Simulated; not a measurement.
# NiSi: pressure against volume

NiSi, P2_13, a = 4.465 Å. This isn't the usual stable structure of the compound. The program: r2SCAN, PAW, 500 eV, Γ-centred 8×8×8 mesh on 8 atoms, Gaussian smearing 0.10 eV; no spin polarisation. Shape and atoms are relaxed at each volume; pressure is positive in compression.

```tsv
V (Å³/atom)	P (GPa)
10.458	14.60
10.792	?
11.126	0.01
11.459	-5.58
11.793	-10.24
```

Task: Take V0 = 11.126 Å³/atom, count pressures from its P0 = 0.01 GPa, fit the third-order Birch–Murnaghan form to the other rows, and predict the missing pressure.

Result: With the Eulerian strain f = ½[(V0/V)^(2/3) − 1] and y = (P − P0)/[3f(1 + 2f)^(5/2)], the form is the line y = B0 + 1.5 B0 (B0′ − 4) f. Rows (f, y): 0.02107, 208.2; -0.00973, 201.1; -0.01904, 197.7. Means f = -0.002567, y = 202.33; Σ(Δf)² = 0.0008814, ΣΔfΔy = 0.2238; the slope is their ratio. y = 203.0 + 254.0 f GPa, so B0 = 203.0 GPa and B0′ = 4 + 2 × (254.0)/(3 × 203.0) = 4.83. At V = 10.792, f = 0.01026, y = 205.61 and P = 6.67 GPa. The run gave 6.67 GPa, the same to the digits shown.

Cost: 5 runs of about 17 core-minutes in all, on Arm Neoverse V2 (shared hosts).